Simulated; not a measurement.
Input and command of a calculation (plane waves; scalar-relativistic PAW potentials unless the input names others):

```yaml
crystal:
  lattice:
    - [-3.40781028, 3.38060776, 3.080056705]
    - [3.43915596, -3.42684862, 3.165749495]
    - [3.47388028, 3.49291862, -3.131128815]
  atoms:
    - { symbol: Zr, position: [0.7574921478, 0.2488104465, 0.5031966097] }
    - { symbol: Zr, position: [0.0009131342, 0.000776915, 0.009296201] }
    - { symbol: Si, position: [0.2510904736, 0.7505773815, 0.5039246254] }
    - { symbol: Si, position: [0.4992759202, 0.5061353117, 0.000784017] }
    - { symbol: O, position: [0.1234907273, 0.3165522227, 0.809111957] }
    - { symbol: O, position: [0.0724168837, 0.7632262223, 0.6774871046] }
    - { symbol: O, position: [0.5104229745, 0.3294304968, 0.2034928561] }
    - { symbol: O, position: [0.0781522503, 0.3911676431, 0.3131364765] }
    - { symbol: O, position: [0.609826609, 0.9239756479, 0.6808047979] }
    - { symbol: O, position: [0.6835680273, 0.8614274643, 0.1740241108] }
    - { symbol: O, position: [0.2487741143, 0.933055528, 0.3260137279] }
    - { symbol: O, position: [0.6645767378, 0.4748647203, 0.7987275163] }
basis:
  ecutwfc: 420
kpoints:
  mp_grid: { grid: [6, 6, 6] }
hamiltonian:
  xc: pbe
  hubbard: { sites: [{ species: Si, l: f, u_eff: 30.0 }] }
scf:
  occupations: { method: gaussian, width: 0.02 }
  max_iter: 80
output:
  forces: true
  eigenvalues: true
  stress: true
```

```bash
dft run input.yaml --threads 2 --pin off --max-ram 3584MiB --backend cpu --events-out ev --progress --plain --runs-dir out
```

**Question.** Will this input run?

**Answer.** The program refuses it, because of a U on a shell that isn't there (hamiltonian.hubbard: not typed → {"sites": [{"species": "Si", "l": "f", "u_eff": 30.0}]}). Without that key it is accepted.

Abridged log:
```
Error: inconsistent input (hamiltonian.hubbard.sites[].l, hamiltonian.hubbard.sites[].shell): the file of Si doesn't list 4f, and it can't be added: PBE doesn't bind the shell 4f of the free atom, whose level lies at +1.08 eV. Type an atom or ion with it (hamiltonian.pseudopotentials.projection_atoms), take another file or name another shell
```